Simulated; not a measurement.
Runs of the program on Zr. The structure is cubic, space group Im-3m (No. 229). Conventional cell: a = 3.620 Å, b = 3.620 Å, c = 3.620 Å, α = 90.00°, β = 90.00°, γ = 90.00°. Zr (site symmetry m-3m) has 8 Zr at 3.14 Å as nearest neighbours. This isn't the form of Zr at room conditions, which is hcp.

```csv
task,level,potentials or basis,spin,cell,cutoff (eV),points for each segment of the path,q mesh,gap on the mesh (eV),pressure (GPa),relaxed volume (Å³/atom)
band structure,PBEsol,built-in PAW,off,as given,420,14,-,none,-7.0,-
relaxation of cell and atoms,PBE+D3(BJ),built-in PAW,off,relaxed,420,-,-,none,0.0,(a)
relaxation of cell and atoms,r2SCAN+rVV10,built-in PAW,off,relaxed,500,-,-,none,0.0,(b)
single point,PBE,built-in PAW,off,as given,600,-,-,none,-3.4,-
phonons,LDA,built-in PAW,off,as given,420,8,2 × 2 × 2,none,-,-
relaxation of cell and atoms,BLYP+D3(BJ),built-in PAW,off,relaxed,420,-,-,none,0.0,21.00
```

Alike in all rows: k mesh 10 × 10 × 10; smearing fermi-dirac 0.05 eV.

**Question.** Fill in the values left out.

**Answer.** (a) 21.69; (b) 22.65.

Caveats: the PAW data sets come from PBE, with cores solved anew for the run's functional, which leaves a small shift of forces and pressure (some runs); the plane-wave basis is chosen anew once the cell has moved, so the energies of steps on either side of that aren't comparable (some runs); pairwise dispersion overbinds metals, which lowers pressure and volume (some runs); some modes are imaginary (some runs); the volume moved by -11 % from the deposited cell, more than functionals usually miss (some runs).

A k mesh can miss the band edges, and the runs leave out spin-orbit coupling on Zr.

A gap of «none» marks a metal or a gap under the smearing width.

Cost: 6 timed runs behind this needed 0.63 to 7.5 s of wall time each (median 2.2 s), on 2 threads of Arm Neoverse V2. Of these: PBE single point, 0.63 s; PBEsol band structure, 0.87 s; BLYP+D3(BJ) cell relaxation, 2.1 s; PBE+D3(BJ) cell relaxation, 2.3 s; LDA phonon run, 7.5 s. Launch command: `dft run input.yaml --threads 2 --pin off --max-ram 5632MiB --backend cpu --events-out ev --progress --plain --runs-dir out`. This isn't a like-for-like benchmark. The hosts were shared with other jobs. The program was a development build.
